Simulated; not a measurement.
Crystal: MoS2.

```
Mo S
1.0
     1.58550    0.91539    6.11500
    -1.58550    0.91539    6.11500
     0.00000   -1.83078    6.11500
Mo S
1 2
Direct
  0.00000 0.00000 0.00000
  0.25000 0.25000 0.25000
  0.75000 0.75000 0.75000
```

Measurements of this composition are mostly on another form, of space group No. 194.

Program: an electronic-structure code. Alike in all runs: potentials or basis all-electron LAPW, scalar-relativistic; no spin polarisation; cell as given; cutoff (eV) 246; basis error allowed 0.002 eV/atom.

Task: Order these runs on this cell by their pressure, lowest first.
A. level r2SCAN; k mesh 10 × 10 × 10; smearing fermi-dirac 0.05 eV; mesh quality not flagged
B. level LDA; k mesh 10 × 10 × 10; smearing fermi-dirac 0.05 eV; mesh quality not flagged
C. level PBEsol; k mesh 6 × 6 × 6; smearing fermi-dirac 0.03 eV; mesh quality coarse

Result: B (0.1 GPa), C (2.9 GPa), A (7.0 GPa).

Caveats: some runs use coarse meshes; the k mesh is thin for a metal, which can move the energy by tens of meV per atom (some runs).

Not every run made on this cell is shown here.

Run times: 3 timed runs behind this (inputs of 3 atoms) needed 5.7 to 23 s of wall time each, on 2 threads of Arm Neoverse V2 or Intel Xeon 6975P-C (Granite Rapids). The hosts were shared with other jobs. The program was a development build.
